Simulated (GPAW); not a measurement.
# CdO (Monteponite) (Fm-3m) in GPAW: further runs, part 2 of 2

GPAW 26.7.0. Earlier steps stand in the parts before.

## Step 3: RPA correlation energy, PBE

The input, run.py:

```python
import numpy as np
from ase.spacegroup import crystal
from ase.units import Bohr, Ha
from gpaw import GPAW, PW
from gpaw.hybrids.energy import non_self_consistent_energy
from gpaw.xc.rpa import RPACorrelation

# Cd 4a
# O 4b
atoms = crystal(['Cd', 'O'],
                basis=[[0.0, 0.0, 0.0],
                       [0.5, 0.0, 0.0]],
                spacegroup=225, setting=1,  # Fm-3m
                cellpar=[4.699, 4.699, 4.699, 90.0, 90.0, 90.0],
                primitive_cell=True)

for x in [1.0]:
    ecuts = np.array([160.0, 200.0, 250])
    a = atoms.copy()
    a.set_cell(atoms.cell * x**(1 / 3), scale_atoms=True)
    calc = GPAW(mode=PW(550),
                xc='PBE',
                kpts={'size': (4, 4, 4), 'gamma': True},
                occupations={'name': 'fermi-dirac', 'width': 0.05},
                nbands=18,
                convergence={'density': 1e-06},
                maxiter=150,
                txt=f'gs-{x:.2f}.txt')
    a.calc = calc
    dft = a.get_potential_energy(force_consistent=True)
    calc.write(f'gs-{x:.2f}.gpw')
    exx = non_self_consistent_energy(calc, 'EXX').sum()
    calc.diagonalize_full_hamiltonian(nbands=int(a.get_volume() / Bohr**3 * (ecuts[-1] / Ha)**1.5 * 2**0.5 / 3 / np.pi**2) + 30)
    calc.write(f'full-{x:.2f}.gpw', mode='all')
    ec = RPACorrelation(f'full-{x:.2f}.gpw', ecut=ecuts, nfrequencies=16, skip_gamma=True, frequency_scale=2.5, txt=f'rpa-{x:.2f}.txt').calculate()
    slope, ec_inf = np.polyfit(ecuts**-1.5, ec, 1)
    print(f'V = {a.get_volume():.4f} A^3: DFT {dft:.5f}, EXX {exx:.5f}, correlation', *ec.round(5), f'extrapolated {ec_inf:.5f}, total {exx + ec_inf:.5f} eV', flush=True)
```

Potentials or basis: GPAW PAW data sets (gpaw-data 1.2.1), pw.

Started as:

```
> OMP_NUM_THREADS=1 python run.py
```

What it wrote:

```text
Using integrator: PointIntegrator
FrequencyDescriptor(from 0.000+0.000j to 0.000+800.000j eV, 16 points)
Nonperiodic BCs:  [False False False]
Using integrator: PointIntegrator
FrequencyDescriptor(from 0.000+0.000j to 0.000+800.000j eV, 16 points)
Nonperiodic BCs:  [False False False]
Integrating chi0 body.

Symmetries of q_c:
    Direct symmetries (Uq -> q): 8
    Indirect symmetries (TUq -> q): 0
In total 8 allowed symmetries.

  ( 1  0  0)  ( 1  0  0)  ( 1  0 -1)  ( 1  0 -1)  ( 0  1  0)  ( 0  1  0)
  ( 1  0 -1)  ( 0  1  0)  ( 1  0  0)  ( 0  1 -1)  ( 1  0  0)  ( 0  1 -1)
  ( 1 -1  0)  ( 0  0  1)  ( 1 -1  0)  ( 0  0 -1)  ( 0  0  1)  (-1  1  0)
[... 88 lines left out ...]
Symmetries of q_c:
    Direct symmetries (Uq -> q): 8
    Indirect symmetries (TUq -> q): 0
In total 8 allowed symmetries.

  ( 1  0  0)  ( 1  0  0)  ( 0  1 -1)  ( 0  1 -1)  ( 0 -1  1)  ( 0 -1  1)
  ( 1 -1  0)  ( 0  1  0)  ( 0  1  0)  ( 0  0 -1)  ( 1 -1  0)  (-1  0  1)
  ( 1  0 -1)  ( 0  0  1)  (-1  1  0)  ( 1  0 -1)  ( 0 -1  0)  ( 0  0  1)

  (-1  0  0)  (-1  0  0)
  ( 0  0 -1)  (-1  0  1)
  ( 0 -1  0)  (-1  1  0)

16 groups of equivalent kpoints. 75.0% reduction.

Integral kind: hermitian response function
Integrating chi0 body.

Symmetries of q_c:
    Direct symmetries (Uq -> q): 8
    Indirect symmetries (TUq -> q): 0
In total 8 allowed symmetries.

  ( 1  0  0)  ( 1  0  0)  ( 0  1 -1)  ( 0  1 -1)  ( 0 -1  1)  ( 0 -1  1)
  ( 1 -1  0)  ( 0  1  0)  ( 0  1  0)  ( 0  0 -1)  ( 1 -1  0)  (-1  0  1)
  ( 1  0 -1)  ( 0  0  1)  (-1  1  0)  ( 1  0 -1)  ( 0 -1  0)  ( 0  0  1)

  (-1  0  0)  (-1  0  0)
  ( 0  0 -1)  (-1  0  1)
  ( 0 -1  0)  (-1  1  0)

16 groups of equivalent kpoints. 75.0% reduction.

Integral kind: hermitian response function
Integrating chi0 body.

Symmetries of q_c:
    Direct symmetries (Uq -> q): 8
    Indirect symmetries (TUq -> q): 0
In total 8 allowed symmetries.

  ( 1  0  0)  ( 1  0  0)  ( 0  1 -1)  ( 0  1 -1)  ( 0 -1  1)  ( 0 -1  1)
  ( 1 -1  0)  ( 0  1  0)  ( 0  1  0)  ( 0  0 -1)  ( 1 -1  0)  (-1  0  1)
  ( 1  0 -1)  ( 0  0  1)  (-1  1  0)  ( 1  0 -1)  ( 0 -1  0)  ( 0  0  1)

  (-1  0  0)  (-1  0  0)
  ( 0  0 -1)  (-1  0  1)
  ( 0 -1  0)  (-1  1  0)

16 groups of equivalent kpoints. 75.0% reduction.

Integral kind: hermitian response function
Integrating chi0 body.

Symmetries of q_c:
    Direct symmetries (Uq -> q): 4
    Indirect symmetries (TUq -> q): 0
In total 4 allowed symmetries.
[... 38 lines left out ...]
Symmetries of q_c:
    Direct symmetries (Uq -> q): 16
    Indirect symmetries (TUq -> q): 0
In total 16 allowed symmetries.

  ( 1  0  0)  ( 1  0  0)  ( 1  0 -1)  ( 1  0 -1)  ( 0  1  0)  ( 0  1  0)
  ( 1  0 -1)  ( 0  1  0)  ( 1  0  0)  ( 0  1 -1)  ( 1  0  0)  ( 0  1 -1)
  ( 1 -1  0)  ( 0  0  1)  ( 1 -1  0)  ( 0  0 -1)  ( 0  0  1)  (-1  1  0)

  ( 0  1 -1)  ( 0  1 -1)  ( 0 -1  1)  ( 0 -1  1)  ( 0 -1  0)  ( 0 -1  0)
  ( 1  0 -1)  ( 0  1  0)  ( 0 -1  0)  (-1  0  1)  ( 0 -1  1)  (-1  0  0)
  ( 0  0 -1)  (-1  1  0)  ( 1 -1  0)  ( 0  0  1)  ( 1 -1  0)  ( 0  0 -1)

  (-1  0  1)  (-1  0  1)  (-1  0  0)  (-1  0  0)
  ( 0 -1  1)  (-1  0  0)  ( 0 -1  0)  (-1  0  1)
  ( 0  0  1)  (-1  1  0)  ( 0  0 -1)  (-1  1  0)

13 groups of equivalent kpoints. 79.6875% reduction.

Integral kind: hermitian response function
Integrating chi0 body.

Symmetries of q_c:
    Direct symmetries (Uq -> q): 16
    Indirect symmetries (TUq -> q): 0
In total 16 allowed symmetries.

  ( 1  0  0)  ( 1  0  0)  ( 1  0 -1)  ( 1  0 -1)  ( 0  1  0)  ( 0  1  0)
  ( 1  0 -1)  ( 0  1  0)  ( 1  0  0)  ( 0  1 -1)  ( 1  0  0)  ( 0  1 -1)
  ( 1 -1  0)  ( 0  0  1)  ( 1 -1  0)  ( 0  0 -1)  ( 0  0  1)  (-1  1  0)

  ( 0  1 -1)  ( 0  1 -1)  ( 0 -1  1)  ( 0 -1  1)  ( 0 -1  0)  ( 0 -1  0)
  ( 1  0 -1)  ( 0  1  0)  ( 0 -1  0)  (-1  0  1)  ( 0 -1  1)  (-1  0  0)
  ( 0  0 -1)  (-1  1  0)  ( 1 -1  0)  ( 0  0  1)  ( 1 -1  0)  ( 0  0 -1)

  (-1  0  1)  (-1  0  1)  (-1  0  0)  (-1  0  0)
  ( 0 -1  1)  (-1  0  0)  ( 0 -1  0)  (-1  0  1)
  ( 0  0  1)  (-1  1  0)  ( 0  0 -1)  (-1  1  0)

13 groups of equivalent kpoints. 79.6875% reduction.

Integral kind: hermitian response function
Integrating chi0 body.

Symmetries of q_c:
    Direct symmetries (Uq -> q): 16
    Indirect symmetries (TUq -> q): 0
In total 16 allowed symmetries.

  ( 1  0  0)  ( 1  0  0)  ( 1  0 -1)  ( 1  0 -1)  ( 0  1  0)  ( 0  1  0)
  ( 1  0 -1)  ( 0  1  0)  ( 1  0  0)  ( 0  1 -1)  ( 1  0  0)  ( 0  1 -1)
  ( 1 -1  0)  ( 0  0  1)  ( 1 -1  0)  ( 0  0 -1)  ( 0  0  1)  (-1  1  0)

  ( 0  1 -1)  ( 0  1 -1)  ( 0 -1  1)  ( 0 -1  1)  ( 0 -1  0)  ( 0 -1  0)
  ( 1  0 -1)  ( 0  1  0)  ( 0 -1  0)  (-1  0  1)  ( 0 -1  1)  (-1  0  0)
  ( 0  0 -1)  (-1  1  0)  ( 1 -1  0)  ( 0  0  1)  ( 1 -1  0)  ( 0  0 -1)

  (-1  0  1)  (-1  0  1)  (-1  0  0)  (-1  0  0)
  ( 0 -1  1)  (-1  0  0)  ( 0 -1  0)  (-1  0  1)
  ( 0  0  1)  (-1  1  0)  ( 0  0 -1)  (-1  1  0)

13 groups of equivalent kpoints. 79.6875% reduction.

Integral kind: hermitian response function
Integrating chi0 body.

Symmetries of q_c:
    Direct symmetries (Uq -> q): 2
    Indirect symmetries (TUq -> q): 0
In total 2 allowed symmetries.
[... 38 lines left out ...]
Symmetries of q_c:
    Direct symmetries (Uq -> q): 12
    Indirect symmetries (TUq -> q): 0
In total 12 allowed symmetries.

  ( 1  0  0)  ( 1  0  0)  ( 0  1  0)  ( 0  1  0)  ( 0  0  1)  ( 0  0  1)
  ( 0  1  0)  ( 0  0  1)  ( 1  0  0)  ( 0  0  1)  ( 1  0  0)  ( 0  1  0)
  ( 0  0  1)  ( 0  1  0)  ( 0  0  1)  ( 1  0  0)  ( 0  1  0)  ( 1  0  0)

  ( 0  0 -1)  ( 0  0 -1)  ( 0 -1  0)  ( 0 -1  0)  (-1  0  0)  (-1  0  0)
  ( 0 -1  0)  (-1  0  0)  ( 0  0 -1)  (-1  0  0)  ( 0  0 -1)  ( 0 -1  0)
  (-1  0  0)  ( 0 -1  0)  (-1  0  0)  ( 0  0 -1)  ( 0 -1  0)  ( 0  0 -1)

13 groups of equivalent kpoints. 79.6875% reduction.

Integral kind: hermitian response function
Integrating chi0 body.

Symmetries of q_c:
    Direct symmetries (Uq -> q): 12
    Indirect symmetries (TUq -> q): 0
In total 12 allowed symmetries.

  ( 1  0  0)  ( 1  0  0)  ( 0  1  0)  ( 0  1  0)  ( 0  0  1)  ( 0  0  1)
  ( 0  1  0)  ( 0  0  1)  ( 1  0  0)  ( 0  0  1)  ( 1  0  0)  ( 0  1  0)
  ( 0  0  1)  ( 0  1  0)  ( 0  0  1)  ( 1  0  0)  ( 0  1  0)  ( 1  0  0)

  ( 0  0 -1)  ( 0  0 -1)  ( 0 -1  0)  ( 0 -1  0)  (-1  0  0)  (-1  0  0)
  ( 0 -1  0)  (-1  0  0)  ( 0  0 -1)  (-1  0  0)  ( 0  0 -1)  ( 0 -1  0)
  (-1  0  0)  ( 0 -1  0)  (-1  0  0)  ( 0  0 -1)  ( 0 -1  0)  ( 0  0 -1)

13 groups of equivalent kpoints. 79.6875% reduction.

Integral kind: hermitian response function
Integrating chi0 body.

Symmetries of q_c:
    Direct symmetries (Uq -> q): 12
    Indirect symmetries (TUq -> q): 0
In total 12 allowed symmetries.

  ( 1  0  0)  ( 1  0  0)  ( 0  1  0)  ( 0  1  0)  ( 0  0  1)  ( 0  0  1)
  ( 0  1  0)  ( 0  0  1)  ( 1  0  0)  ( 0  0  1)  ( 1  0  0)  ( 0  1  0)
  ( 0  0  1)  ( 0  1  0)  ( 0  0  1)  ( 1  0  0)  ( 0  1  0)  ( 1  0  0)

  ( 0  0 -1)  ( 0  0 -1)  ( 0 -1  0)  ( 0 -1  0)  (-1  0  0)  (-1  0  0)
  ( 0 -1  0)  (-1  0  0)  ( 0  0 -1)  (-1  0  0)  ( 0  0 -1)  ( 0 -1  0)
  (-1  0  0)  ( 0 -1  0)  (-1  0  0)  ( 0  0 -1)  ( 0 -1  0)  ( 0  0 -1)

13 groups of equivalent kpoints. 79.6875% reduction.

Integral kind: hermitian response function
```

stdout:

```text
IBZ(<points: 8, symmetries: 48>)
Occupied bands: 10
DFT energy: -7.937482559616236 eV
minus DFT-XC energy: 11.572916941006325 eV
Core-core contribution:          -3992.274
Valence-core contribution:        -156.205
Valence-valence contribution:     -219.379
V = 25.9392 A^3: DFT -7.94022, EXX 58.79031, correlation -17.34578 -18.62197 -19.58204 extrapolated -21.91460, total 36.87571 eV
```

What came out:

```
Free energy                              : -7.9402 eV
Band gap on the k mesh, mean-field level : none (metal or under the smearing width)
```

Caveat: the k mesh is coarse (spacing up to 0.58 Å⁻¹), so the values aren't converged; the response cutoff is short for absolute correlation energies; RPA of a metal hangs on this mesh; this crystal is a semiconductor, whose small gap the functional closes, so the metal is an error of the method.

## Step 4: The reference run

An earlier run on the cell as given: functional PBE; potentials or basis GPAW PAW data sets (gpaw-data 1.2.1); cutoff 800 eV; basis pw; k mesh 10 × 10 × 10; occupations fermi-dirac, width 0.05 eV; no spin polarisation.

- Pressure: 5.5 GPa
- Band gap on the k mesh: none (metal or under the smearing width)

## Step 5: The runs side by side

| task | potentials or basis | k mesh | cutoff (eV) | kernel | response ecut | response k mesh | response bands | data set | mesh quality | gap on the mesh (eV) |
| --- | --- | --- | --- | --- | --- | --- | --- | --- | --- | --- |
| eps q | JTH PAW 2.0, PBE, pw | 8 × 8 × 8 | 550 | RPA | 80 eV | 15 × 15 × 15 | 29 | Cd jth, O jth | not flagged | none |
| RPA correlation energy | GPAW PAW data sets (gpaw-data 1.2.1), pw | 4 × 4 × 4 | 550 | RPA | 250 eV | - | - | - | coarse | - |
| single point | GPAW PAW data sets (gpaw-data 1.2.1), pw | 10 × 10 × 10 | 800 | - | - | - | - | - | not flagged | none |

Alike in all rows: level PBE; no spin polarisation; cell as given; smearing fermi-dirac 0.05 eV.

Caveats: some runs use coarse meshes; this crystal is a semiconductor, whose small gap the functional closes, so the metal is an error of the method; the program truncates these outside data sets (some runs); response on these states lacks terms of the Hamiltonian (some runs); the response cutoff is short for absolute correlation energies (some runs); RPA of a metal hangs on this mesh (some runs).

Total energies depend on the potentials used, so only differences within one code and one set of settings carry meaning.
